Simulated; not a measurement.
**Calculated with an electronic-structure code: Mn₃GaN, settings compared**

Input:

```yaml
crystal:
  lattice:
    - [3.927757, 0.0, 0.0]
    - [0.0, 3.927757, 0.0]
    - [0.0, 0.0, 3.927757]
  atoms:
    - { symbol: Ga, position: [0.0, 0.0, 0.0] }
    - { symbol: Mn, position: [0.0, 0.5, 0.5] }
    - { symbol: Mn, position: [0.5, 0.0, 0.5] }
    - { symbol: Mn, position: [0.5, 0.5, 0.0] }
    - { symbol: "N", position: [0.5, 0.5, 0.5] }
  symmetry: { tolerance: 0.0003 }
kpoints:
  mp_grid: { grid: [5, 5, 5], shift: [0, 0, 0] }
magnetization:
  spin_polarized: false
scf:
  occupations: { method: methfessel_paxton, width: 0.1082 }
hamiltonian:
  pseudopotentials: { kind: paw }
  xc: r2scan
basis:
  ecutwfc: 500
output:
  forces: true
  stress: true
  eigenvalues: true
  write_density: true
  write_potential: true
  elf: true
  volumetric_format: npy
relax:
  max_steps: 40
  cell: {}
```

The command:

```bash
dft run input.yaml --threads 1 --pin off --max-ram 2560MiB --backend cpu --events-out ev --progress --plain --runs-dir out
```

Origin of the cell: a database entry, scaled a little.

Output of this run (shortened):

```
Pseudopotentials: kind: paw
Pseudopotential: Ga, paw, valence charge 13, recommended cutoff 500 eV (meta_gga), Ga.paw
Pseudopotential: Mn, paw, valence charge 15, recommended cutoff 500 eV (meta_gga), Mn.paw
Pseudopotential: N, paw, valence charge 5, recommended cutoff 500 eV (meta_gga), N.paw
Functional definition: r2SCAN
  exchange = r2scan_x(k0 = k0, k1 = k1, a1 = a1)
  correlation = r2scan_c
Crystal: 5 atoms, lattice volume = 60.595 Å³
Basis set: ecut = 500 eV, 1551 PW (Γ), exchange–correlation on 120×120×120 points (64 copies of the dense FFT grid, shifted against one another)
Bands: 38, of which v1, the nominal top of the filled ones, is band 32 counted from 1 (31 counted from 0)
Symmetry: 48 space group operations
[… 11 lines left out …]
Initial density: superposition of atomic densities (neutral atoms: chi_scale 0, normalization atom), corrected by the library's trained network
Functional: x = r2scan, c = r2scan; τ floored in thin density (d = 2e-4 eV/Å³)
SCF iter   1: F=—  HF=-15885.733246 eV  Δρ=1.40e-2  dr2=5.99e-2  dr2_τ=1.81e-1
SCF iter   2: F=—  HF=-15885.893628 eV  S|Δr|=    0.00e0  Δρ=9.05e-3  dr2=2.44e-2  dr2_τ=4.31e-4  defer=9
SCF iter   3: F=—  HF=-15885.892609 eV  S|Δr|=    0.00e0  Δρ=4.64e-3  dr2=3.52e-3  dr2_τ=3.05e-4  defer=9
SCF iter   4: F=—  HF=-15885.895162 eV  S|Δr|=    0.00e0  Δρ=1.82e-3  dr2=1.28e-3  dr2_τ=3.15e-4  defer=9
SCF iter   5: F=—  HF=-15885.895069 eV  S|Δr|=    0.00e0  Δρ=6.60e-4  dr2=2.12e-4  dr2_τ=2.61e-6  defer=9
SCF iter   6: F=—  HF=-15885.895109 eV  S|Δr|=    0.00e0  Δρ=2.52e-4  dr2=3.79e-5  dr2_τ=1.86e-6  defer=9
SCF iter   7: F=—  HF=-15885.895090 eV  S|Δr|=    0.00e0  Δρ=1.01e-4  dr2=5.41e-6  dr2_τ=2.06e-7  defer=9
SCF iter   8: F=—  HF=-15885.895092 eV  S|Δr|=    0.00e0  Δρ=5.83e-5  dr2=1.59e-6  dr2_τ=3.61e-8  defer=9
SCF iter   9: F=-15885.895092 eV  HF=-15885.895092 eV  S|Δr|=    0.00e0  Δρ=1.30e-5  dr2=7.87e-8  dr2_τ=4.28e-9
relax step   1: F+E_penalty+E_count = -15885.895092 eV  Δ(F+E_penalty+E_count) = +0.000e0 eV  max|allowed force component| = 0.0 eV/Å  Δτ_max = 0.0000 Å  P = -30.344 GPa  Ω = 60.595 Å³  (9 SC […]
relax step   2: F+E_penalty+E_count = -15886.822681 eV  Δ(F+E_penalty+E_count) = -9.276e-1 eV  max|allowed force component| = 0.0 eV/Å  Δτ_max = 0.0000 Å  P = -9.229 GPa  Ω = 53.583 Å³  energ […]
relax step   3: F+E_penalty+E_count = -15886.875269 eV  Δ(F+E_penalty+E_count) = -5.259e-2 eV  max|allowed force component| = 0.0 eV/Å  Δτ_max = 0.0000 Å  P = +3.450 GPa  Ω = 51.007 Å³  energ […]
relax step   4: F+E_penalty+E_count = -15886.881638 eV  Δ(F+E_penalty+E_count) = -6.369e-3 eV  max|allowed force component| = 0.0 eV/Å  Δτ_max = 0.0000 Å  P = -0.046 GPa  Ω = 51.650 Å³  energ […]
relax step   5: F+E_penalty+E_count = -15886.878340 eV  Δ(F+E_penalty+E_count) = +3.298e-3 eV  max|allowed force component| = 0.0 eV/Å  Δτ_max = 0.0000 Å  P = -0.098 GPa  Ω = 51.650 Å³  stress off target by 9.77e-2 GPa […]
relax step   6: F+E_penalty+E_count = -15886.878356 eV  Δ(F+E_penalty+E_count) = -1.565e-5 eV  max|allowed force component| = 0.0 eV/Å  Δτ_max = 0.0000 Å  P = -0.002 GPa  Ω = 51.632 Å³  energ […]
relax step   7: F+E_penalty+E_count = -15886.878356 eV  Δ(F+E_penalty+E_count) = -1.144e-8 eV  max|allowed force component| = 0.0 eV/Å  Δτ_max = 0.0000 Å  P = -0.002 GPa  Ω = 51.632 Å³  stress off target by 2.02e-3 GPa […]
SCF 7 converged in 5 iterations: F = -15886.878356 eV  dr2 = 3.00e-11
basis re-selected at this cell: Δ(F+E_penalty+E_count) = -1.144e-8 eV, ΔP = -0.000 GPa vs the last step (what re-selecting the basis moved, of the pressure what is left beyond the Pulay corre […]
SCF converged after 5 iterations
Stability not checked: this state was not tested for a lower state beside it, because cold or Methfessel-Paxton smearing, or corrected tetrahedra, fill the levels in a way that the test cannot read (fill_not_monotonic; […]
Free energy (F): -15886.878356 eV
Harris-Foulkes:  -15886.878356 eV  (|F-HF|=4.55e-11)
Internal energy: -15886.882094 eV  (E = F + TS)
E sigma→0 (E₀):  -15886.879290 eV
Entropy (-TS):   0.003739 eV (0.748 meV/atom)
Fermi energy:    18.113099 eV
--- Per-component energies (eV) ---
  E_band       = -537.294879
  E_kinetic    = 1183.264020
  E_local      = -6774.990141  (includes V_loc(G=0)·N_el)
  E_nonlocal   = 1192.907781
  E_hartree    = 2920.147632
  E_xc         = -457.776684
  E_vxc        = -639.492207  (∫ρ·V_xc dr)
  E_paw        = -6058.238234  (= ΣΔE_a)
  E_vpaw       = -1381.397309  (= ΣTr[D̂ρ^β])
  E_aug_tail   = -0.000024  (compensation charges beyond the density's cutoff)
  E_vtau       = 42.118215  (kinetic-family band-sum trace: ∫τ·v_τ [+ j·A + Jᵃ·Aᵃ] dr)
  E_ewald      = -7890.664680
  E_core_change = -1.531764  (= ΣΔE_core)
  E_smearing   = 0.003739  (= −TS)
  Σ components = -15886.878356   (vs F -15886.878356, Δ=0.00e0)
--- Forces (eV/Å), atoms counted from 1 ---
  atom   1  Ga     0.000000    -0.000000     0.000000
  atom   2  Mn    -0.000000     0.000000    -0.000000
  atom   3  Mn    -0.000000    -0.000000     0.000000
  atom   4  Mn    -0.000000    -0.000000     0.000000
  atom   5  N      0.000000     0.000000    -0.000000
  max |Σ_I F_I| component: 0.0 eV/Å
--- Stress (GPa, compression-positive) ---
       -0.002019      -0.000000      -0.000000
       -0.000000      -0.002019      -0.000000
       -0.000000      -0.000000      -0.002019
  P = ⅓ Tr σ = -0.0020 GPa (-0.020 kbar)
--- Relaxed structure (5 steps of the walk, 5 accepted, 2 SCFs on fresh bases) ---
  F+E_penalty+E_count = -15886.878356 eV   max|allowed force component| = 0.0 eV/Å   (the final SCF, on the basis selected at the relaxed cell)
  cell:  # Å, volume = 51.6322 Å³
    - [3.723689, 0.0, 0.0]
    - [0.0, 3.723689, 0.0]
    - [0.0, 0.0, 3.723689]
  atoms:
    - { symbol: Ga, position: [0.0, 0.0, 0.0] }
    - { symbol: Mn, position: [0.0, 0.500000, 0.500000] }
    - { symbol: Mn, position: [0.500000, 0.0, 0.500000] }
    - { symbol: Mn, position: [0.500000, 0.500000, 0.0] }
    - { symbol: N, position: [0.500000, 0.500000, 0.500000] }
```

The same input was run again with these changes:

1. `scf.convergence.dr2_threshold` default → 1.0e-11; `scf.occupations.width` 0.1082 → default; `scf.occupations.method` methfessel_paxton → tetrahedron_uncorrected
2. `basis.xc_grid` default → 4; `hamiltonian.pseudopotentials` { kind: paw } → { kind: paw, source: jth }
3. `hamiltonian.pseudopotentials` { kind: paw } → { kind: nc }; `basis.ecutwfc` 500 → "51.4 Ry"
4. `scf.mixing` default → { algorithm: anderson, beta: 1.5, ndim: 1, preconditioner: none }; `scf.max_iter` default → 100

| run | end | SCF iterations | volume (Å³/atom) | max force component (eV/Å) | gap on mesh (eV) | moment (μB) | ΔE(σ→0) (meV/atom) |
| --- | --- | --- | --- | --- | --- | --- | --- |
| base | converged | 52 | 10.33 | 0.000 | – | – | 0 |
| 1 | converged | 76 | 10.33 | 0.000 | – | – | 3.46 |
| 2 | converged | 70 | 10.38 | 0.000 | – | – | – |
| 3 | converged | 273 | 10.25 | 0.000 | – | – | – |
| 4 | input refused | 0 | – | – | – | – | – |

Energies are compared only where functional, datasets, charge and starting cell are the same.

Caveats of the base run: no spin polarisation, so a magnetic state may lie lower; the k mesh is coarse if the cell is a metal; the relaxation held the start's symmetry, so the end may be a saddle point.

Run 1: forces and stress under tetrahedra may miss the slope of the energy.
Run 2: the cutoff lies below the datasets' advice.
Run 3: the cutoff lies below the datasets' advice.

The base run ran for 54 s on 1 thread of Arm Neoverse N1, on a shared host, peak memory 0.47 GiB, from the program's own first density.
